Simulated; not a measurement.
# Strain and the gap of BiTeBr (P3m1)

A 3-atom cell of BiTeBr (P3m1) from a materials database, relaxed with r2SCAN+rVV10 in a plane-wave code. The symmetry is P3m1 (No. 156, trigonal); a = 4.284 Å, c = 6.610 Å in the conventional setting, 35.02 Å³ an atom. Bi is surrounded by 3 Te at 3.02 Å and 3 Br at 3.10 Å; Te is surrounded by 3 Bi at 3.02 Å; Br is surrounded by 3 Bi at 3.10 Å.

The axes x, y and z are those of this cell:
```
Bi Te Br
1.0
     4.28426    0.00000    0.00000
    -2.14213    3.71028    0.00000
     0.00000    0.00000    6.60975
Bi Te Br
1 1 1
Direct
  0.00000 0.00000 0.00713
  0.33333 0.66667 0.26945
  0.66667 0.33333 0.72342
```

Unstrained: The HSE06 gap is indirect, 1.698 eV (k = (-0.052, 0.026, 1/2) to A), below the direct gap of 1.710 eV at A. Least and direct gap differ so little that the kind isn't settled. Meshes: HSE06 6×6×4. Strains are changes of length per length. After each strain the atoms were relaxed again with r2SCAN+rVV10 in this cell and within any symmetry left, so distortions that break it or need a larger cell weren't tested; points keep the names that they have in the unstrained zone. No spin polarisation and no zero-point or thermal motion.

Changes of the least gap in eV (an overlap counts as a negative gap):
```tsv
strain	volume change (%)	space group	HSE06
uniaxial -4.95 % along z	-4.9	P3m1	-0.209
epitaxial +0.73 % in the xy plane, free normal strain -0.68 %	+0.8	P3m1	-0.047
```

Uniaxial -4.95 % along z, other directions held. HSE06: the gap goes from 1.698 to 1.489 eV (-0.209 eV); it turns from indirect ((-0.052, 0.026, 1/2) → A) to direct (A); least and direct gap lie within 0.04 eV, so its kind isn't settled.

Epitaxial +0.73 % in the xy plane, free normal strain -0.68 %. HSE06: the gap goes from 1.698 to 1.651 eV (-0.047 eV).

Spin-orbit coupling is left out; in compounds of Pb, Bi, Tl or Hg it can lower a gap by up to about 1 eV, split its edges or invert the bands.

Where an edge lies off the special points, it is a point of the mesh or the k point where a search put PBE's edge or least direct gap, reused for the other functionals, whose own edges may lie a little apart.

Coordinates of k points refer to the reciprocal vectors of the primitive cell of the runs.

The meshes of the hybrids are coarse, so their gaps aren't converged to the digits shown.

Run times: 3 timed runs behind this (HSE06 single point; inputs of 3 atoms) took 4.1 to 6 min of wall time each, on 4 threads of Intel Xeon at 2.5 GHz (Skylake/Cascade Lake). Launch command: `dft run input.yaml --threads 4 --pin off --max-ram 4608MiB --backend cpu --events-out ev --progress --plain --runs-dir out`. The hosts were shared with other jobs. The program was a development build.
